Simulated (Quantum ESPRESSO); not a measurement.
Runs of Quantum ESPRESSO 7.5 on CSO. It takes space group Cm (No. 8, monoclinic). The conventional cell has a = 5.201 Å, b = 7.256 Å, c = 4.245 Å, α = 90.00°, β = 102.67°, γ = 90.00°. Around S (site symmetry m) lie 1 C at 1.56 Å. O (site symmetry m) is surrounded by 1 C at 1.18 Å. C (site symmetry m) has 1 O at 1.18 Å as nearest neighbours. The cell comes from a database or a generator and needn't be the stable form of this composition.

```csv
task,level,potentials or basis,cutoff (eV),form of the LDA correlation,gap on the mesh (eV),pressure (GPa),V0 of scaled cells (Å³/atom),B0 (GPa),largest force (eV/Å)
equation of state,LDA,GBRV 1.5 LDA,612,PZ81,-,-,25.22,(b),-
equation of state,PBEsol,GBRV 1.5 PBEsol,612,-,-,-,25.87,64,-
band structure,LDA,GBRV 1.5 LDA,612,PZ81,4.79,-2.1,-,-,1.15
band structure,PBEsol,GBRV 1.5 PBEsol,612,-,4.91,(a),-,-,0.67
equation of state,PBE,SSSP 1.3 efficiency PBE,748,-,-,-,26.13,62,-
```

Alike in all rows: no spin polarisation; cell as given; k mesh 7 × 7 × 7; smearing fermi-dirac 0.05 eV.

Problem. Fill in the values left out.

Solution. (a) -0.5; (b) 67.

Caveats: the cell was scaled at fixed shape and fractional positions, which overstates the stiffness of a crystal with free parameters, most of all of layers and chains (some runs); forces of over 1 eV/Å show positions far from the minimum, so gaps and moduli don't describe the material at rest (some runs).

Wall time of the runs with 3 atoms in the input: LDA band structure, 67 s; PBEsol band structure, 75 s; LDA equation of state, 4.4 min; PBEsol equation of state, 4.5 min; PBE equation of state, 4.9 min. They ran on 2 MPI ranks of AMD EPYC 7R43 (Zen 3). Launch command of the longest: `OMP_NUM_THREADS=1 mpirun -n 2 pw.x -nk 2 -in pw.in > pw.out`. Each time covers all that its run computed. The hosts were shared, so the times are rough.
